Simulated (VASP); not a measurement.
TaSeS under changes of volume

One of the cells (22.213 Å³/atom); the others are scaled copies at fixed shape and fractional positions:

```
Ta Se S
1.0
     3.45607    0.00000    0.00000
    -1.72803    2.99304    0.00000
     0.00000    0.00000    6.44234
Ta Se S
1 1 1
Direct
  0.00000 0.00000 0.01060
  0.66667 0.33333 0.74391
  0.33333 0.66667 0.24549
```

The cell comes from a database or a generator and needn't be the stable form of this composition.

* Program: VASP 6.6.1
* Functional: PBEsol
* Potentials or basis: VASP PAW PBE potentials, release 64 (Ta_pv, Se, S)
* Cutoff: 520 eV
* k mesh: 9 × 9 × 4
* Occupations: fermi-dirac, width 0.05 eV
* Spin: no spin polarisation

```csv
volume (Å³/atom),energy over the lowest point (meV/atom),pressure (GPa),largest force (eV/Å)
20.471,?,?,?
20.907,0.00,0.4,0.221
21.342,2.19,-2.0,0.096
22.213,24.78,-6.2,0.660
22.649,43.95,-7.9,0.912
23.085,67.67,-9.5,1.144
```

Q: What does the run at 20.471 Å³/atom give?

A: Energy over the lowest point 4.81 meV/atom; pressure 3.1 GPa; largest force 0.565 eV/Å.

Worked out: A Birch-Murnaghan fit of order 3 (a polynomial in V^(-2/3)) to the other rows has its minimum at 20.98 Å³/atom with B0 = V·E''(V) = 122 GPa and B' = 4.3 at fixed shape and positions, which overstates the stiffness. It gives 4.82 meV/atom at 20.471 Å³/atom, against the run's 4.81, and -dE/dV = 3.2 GPa, against 3.1.

Energies are extrapolated to zero smearing.

Caveats: the PAW data sets were made with another functional, which shifts forces and pressure a little; this functional lacks dispersion, which binds the layers, so the pressure and a relaxed spacing across them are unreliable.

Time and hardware: 6 timed runs behind this (PBEsol equation of state; inputs of 3 atoms) needed 54 to 66 s of wall time each (median 61 s), on one MPI rank of Intel Xeon Platinum 8175M (Skylake/Cascade Lake). Launch command: `mpirun -np 1 vasp_std > vasp.out`. The hosts were shared, so the times are rough.
